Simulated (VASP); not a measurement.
# Pb: coupling-parameter integration in a liquid on a machine-learned force field

Pb, Fm-3m (no. 225), 32 atoms in the cell. PBEsol, coupling-parameter integration on a machine-learned force field; PAW potentials Pb (PBE set).

Atoms in the training cell: 32; Temperature the field is meant for (K): 601; Temperature (K): 720.

## Input

INCAR.step1:
```
ML_LMLFF = True ; ML_MODE = run
LWAVE = False ; LCHARG = False
IBRION = 0 ; NSW = 2666
POTIM = 3 ; TEBEG = 720
TEEND = 720 ; ISYM = 0
MDALGO = 3 ; LANGEVIN_GAMMA = 5
ISIF = 2 ; RANDOM_SEED = 650270 0 0
ML_LCOUPLE = True ; ML_NATOM_COUPLED = 1
ML_ICOUPLE = 1 ; ML_RCOUPLE = 1.0
ML_OUTBLOCK = 5
```

INCAR.step2, as INCAR.step1 but for:
```
- ML_RCOUPLE = 1.0
+ ML_RCOUPLE = 0.9
```

INCAR.step3 to INCAR.step5 change the same tag again: ML_RCOUPLE = 0.8, 0.65, 0.5.

KPOINTS:
```
k-points
0
Gamma
  1 1 1
```

POSCAR:
```
Pb
1.0
   11.704616207510     -2.319284981482      0.016079018499
    0.000000000000     12.448075544894      0.259119051659
    0.000000000000     -0.000000000000      6.826628884731
Pb
32
Direct
    0.916437923624      0.040064203688      0.718750756392
    0.846793979231     -0.022797847739      0.189104873962
    0.916260662127      0.501241631030      0.035896872304
    0.950979766534      0.503568964992      0.514875727724
    0.374620257661      0.831744730126      1.014839495820
    0.440446067965      0.070169824872      0.296180363218
    0.368602921261      0.296832604742      0.928673616106
    0.462588851124      0.574649758064      0.597310092381
    0.856454473717      0.268941795095      0.326111321538
    0.870709323602      0.275321168058      0.806910339354
    0.976799051828      0.778735033316      0.038505025702
    0.905658967820      0.753081396877      0.544334874478
    0.372970577122      0.315365459187      0.418641173128
    0.374289029286      0.061905340455      0.778272271717
    0.412594141153      0.817413423183      0.527494096193
    0.468048908579      0.591653154445      1.089827681741
    0.144085850655      0.911883907190      0.680325466370
    0.182573092461     -0.013122385883      0.154507746696
    0.214378301542      0.481293418953      0.228363806387
    0.182480312590      0.402860908824      0.730926677487
    0.674880194583      0.035340898710      0.522154315439
    0.637950005909      0.088886627505      1.008939944430
    0.713533351910      0.609927604832      0.278856790819
    0.724132225509      0.527246820394      0.783189832573
    0.093191610315      0.218331870726      0.100338825011
    0.156201813266      0.166361292297      0.562464197233
    0.166068839181      0.649179449409      0.833041486095
    0.168813379481      0.721066332184      1.367925800313
    0.640596289065      0.352901966568      0.165166211914
    0.602180238848      0.288551123952      0.637832363177
    0.607123852111      0.819836895867      0.215558811093
    0.708021804864      0.800675828008      0.796572838992
```

Commands (each step's output is kept before the next begins):
```
cat potpaw_PBE.64/Pb/POTCAR > POTCAR
cp ../ML_FF.train2 ML_FF
cp INCAR.step1 INCAR
mpirun -np 8 vasp_gam > vasp.out
cp ../ML_FF.train2 ML_FF
cp INCAR.step2 INCAR
mpirun -np 8 vasp_gam > vasp.out
cp ../ML_FF.train2 ML_FF
cp INCAR.step3 INCAR
mpirun -np 8 vasp_gam > vasp.out
cp ../ML_FF.train2 ML_FF
cp INCAR.step4 INCAR
mpirun -np 8 vasp_gam > vasp.out
cp ../ML_FF.train2 ML_FF
cp INCAR.step5 INCAR
mpirun -np 8 vasp_gam > vasp.out
```

## Result

- Integral over the steps (eV): -2.16

Derivative of the energy with the coupling:

| Coupling | dH/dλ (eV) | Error |
|---|---|---|
| 0.5 | -4.29 | 0.04 |
| 0.65 | -4.33 | 0.04 |
| 0.8 | -4.33 | 0.03 |
| 0.9 | -4.33 | 0.02 |
| 1 | -4.34 | 0.02 |

The run starts from the liquid that the training melted, at about 717 K, not from the crystal named above; one formula unit's atoms are uncoupled, from full coupling down to 0.5.

Limits: The steps stop at half coupling, so the integral is no full chemical potential.

VASP 6.6.1 took 116 s on 8 cores (AMD EPYC 9R45 (Zen 5)), a shared host.
